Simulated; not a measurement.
The system is TaSeS.

```
CELL_PARAMETERS angstrom
3.43333 0.00000 0.00000
-1.71666 2.97335 0.00000
0.00000 0.00000 6.39995
ATOMIC_POSITIONS crystal
Ta 0.00000 0.00000 0.01060
Se 0.66667 0.33333 0.74391
S 0.33333 0.66667 0.24549
```

The cell comes from a database or a generator and needn't be the stable form of this composition.

Base run:

```yaml
Program: an electronic-structure code
Functional: r2SCAN
Potentials_or_basis: all-electron LAPW, scalar-relativistic
Cutoff: 266 eV (chosen from the basis error)
Basis_error_allowed: 0.002 eV/atom
k_mesh: 9 × 9 × 4
Occupations: fermi-dirac, width 0.05 eV
Spin: no spin polarisation
```

Its results: pressure -1.8 GPa; largest force 0.485 eV/Å.

Q: The run is repeated on the same cell with these changes: functional from r2SCAN to PBEsol. What comes out?

A: Pressure -4.3 GPa; largest force 0.421 eV/Å.

Caveats: this functional lacks dispersion, which binds the layers, so the pressure and a relaxed spacing across them are unreliable (some runs).

Wall time of the runs with 3 atoms in the input: PBEsol band structure, 31 s; r2SCAN band structure, 33 s. They ran on 2 threads of Arm Neoverse V2. Each time covers all that its run computed. The hosts were shared, so the times are rough. The program was a development build.
